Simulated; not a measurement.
FeO2, 3 atoms in the cell. It takes space group R-3m (No. 166, trigonal). The conventional cell has a = 2.992 Å, b = 2.992 Å, c = 14.763 Å, α = 90.00°, β = 90.00°, γ = 120.00°. Fe (site symmetry -3m) has 6 O at 1.98 Å as nearest neighbours. O (site symmetry 3m) is surrounded by 3 Fe at 1.98 Å. The cell comes from a database or a generator and needn't be the stable form of this composition.

```yaml
Program: an electronic-structure code
Task: single point
Functional: PBEsol
Potentials_or_basis: built-in PAW
Cutoff: "420 eV (not typed: the program's choice for these potentials)"
k_mesh: 10 × 10 × 10
Occupations: fermi-dirac, width 0.05 eV
Spin: collinear spin, ferromagnetic start
Starting_moments: "[3.0, 0.0, 0.0] μB"
```

Potentials or basis: built-in PAW.

Run with:

```bash
$ dft run input.yaml --threads 2 --pin off --max-ram 5632MiB --backend cpu --events-out ev --progress --plain --runs-dir out
```

Hardware: 2 threads of Intel(R) Xeon(R) Processor @ 2.50GHz (Skylake/Cascade Lake), on a shared host.

**Question.** Estimate the wall time of this run.

**Answer.** Run time: 15 s on 2 threads of Intel(R) Xeon(R) Processor @ 2.50GHz (Skylake/Cascade Lake) (shared host), peak memory 0.45 GiB. Counts: scf iterations 12, plane waves 707, k points 116, bands 20.
